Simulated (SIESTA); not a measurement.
Crystal: Nb2O5.

```
Nb O
1.0
     3.09110   -2.62631    0.00000
     3.09110    2.62631    0.00000
    -2.80016    0.00000    5.13074
Nb O
2 5
Direct
  0.15030 0.22909 0.29506
  0.77091 0.84970 0.70494
  0.36268 0.79107 0.35373
  0.76211 0.88408 0.03605
  0.11592 0.23789 0.96395
  0.20893 0.63732 0.64627
  0.71714 0.28286 0.50000
```

The cell comes from a database or a generator and needn't be the stable form of this composition.

Base run:

* Program: SIESTA 5.4.2
* Functional: PBE
* Potentials or basis: PseudoDojo 0.4 standard (PBE files)
* Basis: DZP (energy shift 0.003 Ry; two zetas on semicore shells)
* Grid cutoff: 800 Ry
* Energy shift: 0.003 Ry
* k mesh: 7 × 7 × 5
* Occupations: fermi-dirac, width 0.05 eV
* Spin: no spin polarisation

Its results: band gap on the k mesh 1.82 eV, indirect (least direct gap 2.26 eV); pressure 0.9 GPa; largest force 0.243 eV/Å.

The run is repeated on the same cell with these changes: functional from PBE to PBEsol; potentials or basis from PseudoDojo 0.4 standard (PBE files) to PseudoDojo 0.4 standard (PBEsol files). What comes out?

Band gap on the k mesh 1.79 eV, indirect (least direct gap 2.24 eV); pressure -5.3 GPa; largest force 0.124 eV/Å.

Caveats: the basis of atomic orbitals isn't converged, which shifts pressures, moduli and gaps; an odd mesh through Γ misses points on the zone boundary, where band edges often lie (some runs).

Wall time of the runs with 7 atoms in the input: PBE single point, 2.4 min on one thread of Arm Neoverse V2; PBEsol band structure, 2.7 min on one thread of Arm Neoverse V1. Launch command of the longer: `siesta < Nb2O5.fdf > Nb2O5.out 2>&1`. Each time covers all that its run computed. The hosts were shared with other jobs.
